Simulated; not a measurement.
Input, command and steps of a relaxation.

```yaml
crystal:
  lattice:
    - [3.933714, 0.0, 0.0]
    - [0.0, 3.933714, 0.0]
    - [0.0, 0.0, 9.827602]
  atoms:
    - { symbol: Ba, position: [0.5, 0.5, 0.695597] }
    - { symbol: Ba, position: [0.5, 0.5, 0.304403] }
    - { symbol: Cu, position: [0.0, 0.0, 0.5], spin: 0.13 }
    - { symbol: Hg, position: [0.0, 0.0, 0.0] }
    - { symbol: O, position: [0.0, 0.0, 0.794971] }
    - { symbol: O, position: [0.0, 0.0, 0.205029] }
    - { symbol: O, position: [0.0, 0.5, 0.5], spin: 0.05 }
    - { symbol: O, position: [0.5, 0.0, 0.5], spin: 0.05 }
basis:
  ecutwfc: 420
kpoints:
  mp_grid: { grid: [10, 10, 4] }
hamiltonian:
  xc: pbe
scf:
  occupations: { method: gaussian, width: 0.1 }
output:
  forces: true
  stress: true
  eigenvalues: true
  populations: true
magnetization:
  spin_polarized: true
relax:
  adjacent_minimum: "off"
  f_tol: 0.005
  max_steps: 80
  cell: { stress_tol: 0.05 }
```

```bash
dft run input.yaml --threads 2 --pin off --max-ram 5120MiB --backend cpu --events-out ev --progress --plain --runs-dir out
```

Level of theory: DFT PBE, scalar-relativistic, plane waves, PAW.

Of 8 frames 7 are shown, positions in Å and forces in eV/Å; the SCF threshold varies from step to step. Steps run on the plane waves of an earlier cell, with a Pulay correction in the pressure. The basis is chosen afresh for the last frame, the zero of the energies, and at times for earlier ones too; energy and pressure step there, also at an unchanged geometry. The mark taken_back stands on steps that the optimiser undid.

```xyz
8
Lattice="3.9337 0.0000 0.0000 0.0000 3.9337 0.0000 0.0000 0.0000 9.8276" Properties=species:S:1:pos:R:3:forces:R:3 pbc="T T T" step=1 free_energy_over_end_meV_per_atom=1.56 pressure_GPa=-1.24
Ba    1.9669    1.9669    6.8361    0.0000    0.0000   -0.1684
Ba    1.9669    1.9669    2.9916    0.0000    0.0000    0.1684
Cu    0.0000    0.0000    4.9138    0.0000    0.0000    0.0000
Hg    0.0000    0.0000    0.0000    0.0000    0.0000    0.0000
O     0.0000    0.0000    7.8127    0.0000    0.0000    0.3047
O     0.0000    0.0000    2.0149    0.0000    0.0000   -0.3047
O     0.0000    1.9669    4.9138    0.0000    0.0000    0.0000
O     1.9669    0.0000    4.9138    0.0000    0.0000    0.0000
8
Lattice="3.9236 0.0000 0.0000 0.0000 3.9236 0.0000 0.0000 0.0000 9.7482" Properties=species:S:1:pos:R:3:forces:R:3 pbc="T T T" step=2 free_energy_over_end_meV_per_atom=13.20 pressure_GPa=1.45 taken_back
Ba    1.9618    1.9618    6.6832    0.0000    0.0000    1.2055
Ba    1.9618    1.9618    3.0651    0.0000    0.0000   -1.2055
Cu    0.0000    0.0000    4.8741    0.0000    0.0000    0.0000
Hg    0.0000    0.0000    0.0000    0.0000    0.0000    0.0000
O     0.0000    0.0000    7.7489    0.0000    0.0000   -0.0800
O     0.0000    0.0000    1.9994    0.0000    0.0000    0.0800
O     0.0000    1.9618    4.8741    0.0000    0.0000    0.0000
O     1.9618    0.0000    4.8741    0.0000    0.0000    0.0000
8
Lattice="3.9189 0.0000 0.0000 0.0000 3.9189 0.0000 0.0000 0.0000 9.7632" Properties=species:S:1:pos:R:3:forces:R:3 pbc="T T T" step=3 free_energy_over_end_meV_per_atom=-0.46 pressure_GPa=0.06
Ba    1.9594    1.9594    6.7879    0.0000    0.0000   -0.0222
Ba    1.9594    1.9594    2.9753    0.0000    0.0000    0.0222
Cu    0.0000    0.0000    4.8816    0.0000    0.0000    0.0000
Hg    0.0000    0.0000    0.0000    0.0000    0.0000    0.0000
O     0.0000    0.0000    7.7657    0.0000    0.0000    0.0574
O     0.0000    0.0000    1.9975    0.0000    0.0000   -0.0574
O     0.0000    1.9594    4.8816    0.0000    0.0000    0.0000
O     1.9594    0.0000    4.8816    0.0000    0.0000    0.0000
8
Lattice="3.9207 0.0000 0.0000 0.0000 3.9207 0.0000 0.0000 0.0000 9.7778" Properties=species:S:1:pos:R:3:forces:R:3 pbc="T T T" step=4 free_energy_over_end_meV_per_atom=-0.40 pressure_GPa=0.00
Ba    1.9603    1.9603    6.7946    0.0000    0.0000    0.0087
Ba    1.9603    1.9603    2.9833    0.0000    0.0000   -0.0087
Cu    0.0000    0.0000    4.8889    0.0000    0.0000    0.0000
Hg    0.0000    0.0000    0.0000    0.0000    0.0000    0.0000
O     0.0000    0.0000    7.7831    0.0000    0.0000   -0.0058
O     0.0000    0.0000    1.9947    0.0000    0.0000    0.0058
O     0.0000    1.9603    4.8889    0.0000    0.0000    0.0000
O     1.9603    0.0000    4.8889    0.0000    0.0000    0.0000
8
Lattice="3.9208 0.0000 0.0000 0.0000 3.9208 0.0000 0.0000 0.0000 9.7728" Properties=species:S:1:pos:R:3:forces:R:3 pbc="T T T" step=5 free_energy_over_end_meV_per_atom=-0.42 pressure_GPa=0.01
Ba    1.9604    1.9604    6.7924    0.0000    0.0000   -0.0035
Ba    1.9604    1.9604    2.9804    0.0000    0.0000    0.0035
Cu    0.0000    0.0000    4.8864    0.0000    0.0000    0.0000
Hg    0.0000    0.0000    0.0000    0.0000    0.0000    0.0000
O     0.0000    0.0000    7.7780    0.0000    0.0000    0.0000
O     0.0000    0.0000    1.9948    0.0000    0.0000    0.0000
O     0.0000    1.9604    4.8864    0.0000    0.0000    0.0000
O     1.9604    0.0000    4.8864    0.0000    0.0000    0.0000
8
Lattice="3.9208 0.0000 0.0000 0.0000 3.9208 0.0000 0.0000 0.0000 9.7728" Properties=species:S:1:pos:R:3:forces:R:3 pbc="T T T" step=6 free_energy_over_end_meV_per_atom=0.00 pressure_GPa=-0.03
Ba    1.9604    1.9604    6.7924    0.0000    0.0000   -0.0035
Ba    1.9604    1.9604    2.9804    0.0000    0.0000    0.0035
Cu    0.0000    0.0000    4.8864    0.0000    0.0000    0.0000
Hg    0.0000    0.0000    0.0000    0.0000    0.0000    0.0000
O     0.0000    0.0000    7.7780    0.0000    0.0000    0.0000
O     0.0000    0.0000    1.9948    0.0000    0.0000    0.0000
O     0.0000    1.9604    4.8864    0.0000    0.0000    0.0000
O     1.9604    0.0000    4.8864    0.0000    0.0000    0.0000
8
Lattice="3.9209 0.0000 0.0000 0.0000 3.9209 0.0000 0.0000 0.0000 9.7670" Properties=species:S:1:pos:R:3:forces:R:3 pbc="T T T" step=8 free_energy_over_end_meV_per_atom=0.00 pressure_GPa=0.00
Ba    1.9605    1.9605    6.7885    0.0000    0.0000   -0.0008
Ba    1.9605    1.9605    2.9784    0.0000    0.0000    0.0008
Cu    0.0000    0.0000    4.8835    0.0000    0.0000    0.0000
Hg    0.0000    0.0000    0.0000    0.0000    0.0000    0.0000
O     0.0000    0.0000    7.7723    0.0000    0.0000   -0.0001
O     0.0000    0.0000    1.9946    0.0000    0.0000    0.0001
O     0.0000    1.9605    4.8835    0.0000    0.0000    0.0000
O     1.9605    0.0000    4.8835    0.0000    0.0000    0.0000
```

It took 6.4 min on 2 threads of Arm Neoverse V1 (shared host), peak memory 0.93 GiB.

Spin-orbit coupling is left out, which matters for the bands of heavy elements.